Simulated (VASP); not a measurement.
Runs of VASP 6.6.1 on Si (a cell with a defect). The cell holds a defect, 23 atoms: a = 11.534 Å, b = 7.689 Å, c = 7.689 Å, α = 60.00°, β = 60.00°, γ = 60.00°. 

```csv
task,spin,fixed moment (μB),cell,gap on the mesh (eV),moment (μB),largest force (eV/Å)
single point,"collinear, ferromagnetic start",3,as given,-,3.00,0.22
single point,"collinear, ferromagnetic start",1,as given,-,1.00,0.45
single point,off,-,as given,none,-,0.56
relaxation of the atoms,"collinear, ferromagnetic start",-,atoms relaxed,none,(a),0.03
single point,"collinear, ferromagnetic start",-,as given,none,0.15,0.56
```

Alike in all rows: level PBEsol; potentials or basis VASP PAW PBE potentials, release 64 (Si); k mesh 2 × 3 × 3; cutoff (eV) 350; smearing gaussian 0.03 eV.

Task: Estimate the missing entries.

Result: (a) 0.00.

Caveats: the cell is charged against a uniform background, so pressure and absolute levels hang on convention; the PAW data sets were made with another functional, which shifts forces and pressure a little; the cell was measured hot, at 618 K (some runs); the total moment is fixed, so each spin has its own Fermi level (some runs).

A gap of «none» marks a metal or a gap under the smearing width.

Wall time of the runs with 23 atoms in the input: PBEsol single point (4 runs), 33 to 67 s each; PBEsol relaxation, 10 min. They ran on 4 MPI ranks of Intel Xeon 6975P-C (Granite Rapids). Launch command: `mpirun -np 4 vasp_std > vasp.out`. The times give a sense of scale, and aren't a controlled comparison. The hosts were shared, so the times are rough.
